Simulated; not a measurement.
Ta2O5:

```
Ta O
1.0
     3.67700    0.00000    0.00000
     0.00000    3.89700    0.00000
     0.00000    0.00000    6.21700
Ta O
2 5
Direct
  0.00000 0.00000 0.00000
  0.50000 0.00000 0.50000
  0.00000 0.50000 0.00000
  0.50000 0.00000 0.00000
  0.50000 0.50000 0.50000
  0.00000 0.00000 0.68100
  0.00000 0.00000 0.31900
```

```yaml
Program: an electronic-structure code
Task: relaxation of cell and atoms
Functional: revPBE
Dispersion: D3(BJ)
Potentials_or_basis: built-in PAW
Cutoff: "420 eV (not typed: the program's choice for these potentials)"
k_mesh: 5 × 5 × 4
Occupations: fermi-dirac, width 0.05 eV
Spin: no spin polarisation
```

At the start: volume 12.73 Å³/atom.

**Question.** Where does the relaxation end?

**Answer.** It ends after 10 steps and the volume is 13.24 Å³/atom (+4.0 %); space group Pmmm (No. 47, to 0.05 Å).

Step by step:
```csv
step,energy change (eV),largest force (eV/Å),volume (Å³)
1,0.0000,0.8616,89.09
2,-0.1567,0.5057,92.52
3,-0.1665,0.0025,92.40
4,-0.1675,0.0027,92.41
5,-0.1675,0.0006,92.43
6,-0.1869,0.0010,92.43
7,-0.1866,0.0033,92.64
8,-0.1874,0.0033,92.64
9,-0.1874,0.0001,92.66
10,-0.1875,0.0001,92.66
```

Final structure:
```
Ta O
1.0
     3.68758    0.00000    0.00000
     0.00000    3.87513    0.00000
     0.00000    0.00000    6.48448
Ta O
2 5
Direct
  0.00000 0.00000 0.00000
  0.50000 0.00000 0.50000
  0.00000 0.50000 0.00000
  0.50000 0.00000 0.00000
  0.50000 0.50000 0.50000
  0.00000 0.00000 0.67952
  0.00000 0.00000 0.32048
```

Caveat: the plane-wave basis is chosen anew once the cell has moved, so the energies of steps on either side of that aren't comparable; the pressure holds a Pulay correction of +0.6 GPa for the finite cutoff; the PAW data sets come from PBE, with cores solved anew for the run's functional, which leaves a small shift of forces and pressure.

A run of the revPBE+D3(BJ) cell relaxation behind this (7 atoms in its input) took 16 s on 4 threads of Arm Neoverse V1, with a peak memory of 0.44 GiB. The command was `dft run input.yaml --threads 4 --pin off --max-ram 11264MiB --backend cpu --events-out ev --progress --plain --runs-dir out`. The host was shared, so the time is rough. The program was a development build.
